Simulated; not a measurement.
# LiMg: convergence with k mesh

Crystal: LiMg.

```xyz
2
Lattice="3.3782 0.0000 0.0000 0.0000 3.3782 0.0000 0.0000 0.0000 3.5526" Properties=species:S:1:pos:R:3 pbc="T T T"
Mg    1.6891    1.6891    1.7763
Li    0.0000    0.0000    0.0000
```

The cell comes from a database or a generator and needn't be the stable form of this composition.

| Property | Result |
| --- | --- |
| Program | unnamed code |
| Task | convergence study |
| Functional | LDA |
| Potentials or basis | built-in PAW |
| Cutoff | 420 eV (not typed: the program's choice for these potentials) |
| k mesh | 3 × 3 × 2 |
| Occupations | fermi-dirac, width 0.05 eV |
| Spin | no spin polarisation |

These are the settings of the first run; the series varies k mesh, with any setting tied to it.

Hardware: 2 threads of Arm Neoverse V2 (shared host).

The values tried are 3 × 3 × 2, 3 × 3 × 3, 4 × 4 × 4, 5 × 5 × 4, 6 × 6 × 6, 7 × 7 × 7, 9 × 9 × 9, 11 × 11 × 10, 13 × 13 × 12, loosest first. From which on does the pressure stay within 0.1 GPa of the tightest run that finished?

From 5 × 5 × 4 on.

| k mesh | energy less the tightest run, at zero smearing (meV/atom) | pressure (GPa) | SCF cycles | CPU time (s) | peak memory (GiB) |
| --- | --- | --- | --- | --- | --- |
| 3 × 3 × 2 | 82.99 | -0.73 | 6 | 0.38 | 0.24 |
| 3 × 3 × 3 | 91.02 | -1.57 | 6 | 0.37 | 0.24 |
| 4 × 4 × 4 | -19.38 | -1.85 | 6 | 0.55 | 0.24 |
| 5 × 5 × 4 | -7.75 | -1.70 | 6 | 0.56 | 0.24 |
| 6 × 6 × 6 | 26.96 | -1.63 | 6 | 0.9 | 0.26 |
| 7 × 7 × 7 | -9.14 | -1.80 | 6 | 0.89 | 0.26 |
| 9 × 9 × 9 | 7.31 | -1.65 | 6 | 1.4 | 0.28 |
| 11 × 11 × 10 | 3.60 | -1.68 | 6 | 2.2 | 0.31 |
| 13 × 13 × 12 | 0.00 | -1.72 | 6 | 4.4 | 0.34 |

Not settled before the last step: the energy (to 1 meV/atom). Meshes of other sizes hit other points, so gaps and Fermi surfaces needn't settle smoothly. The tightest run that finished is the yardstick and may itself not be fully converged.

Caveat, for the tightest run too: the PAW data sets come from PBE, with cores solved anew for the run's functional, which leaves a small shift of forces and pressure.
